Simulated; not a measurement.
**BaAu5: reading a single point**

```xyz
6
Lattice="5.7228 0.0000 0.0000 -2.8614 4.9561 0.0000 0.0000 0.0000 4.5682" Properties=species:S:1:pos:R:3 pbc="T T T"
Au   -0.0003    3.3042    0.0000
Au    2.8611    1.6519    0.0000
Ba    0.0000    0.0000    0.0000
Au    2.8614    0.0000    2.2841
Au    1.4307    2.4780    2.2841
Au   -1.4307    2.4780    2.2841
```

The numbers come from plane-wave PAW DFT: r2SCAN, no spin polarisation, 500 eV, 7×7×8 Γ-centred k points, fermi-dirac occupations (width 0.1 eV). Nothing was relaxed.

Q: Are the atoms at rest?

A: The forces vanish by the symmetry of the sites.

Q: Describe some of the short contacts.

A: Au–Au at 2.82 Å: least valence density 0.33 e/Å³ and ELF 0.23 there. Au–Ba at 3.30 Å: least valence density 0.13 e/Å³ and ELF 0.08 there. These are pseudo-fields; inside the PAW spheres they differ from the all-electron ones.

Q: Metal or insulator?

A: It is a metal, with about 2.4 states/eV a cell as the mean within 0.25 eV of the Fermi level.

Q: How is the charge shared?

A: Bader charges in e: Ba +1.39, Au -0.31 to -0.26. In the mean Ba gives up most and Au takes most.

Origin: a database entry at a rescaled volume.

The run behind this (6 atoms in its input) took 57 s on one thread (processor not recorded). The program was a development build.
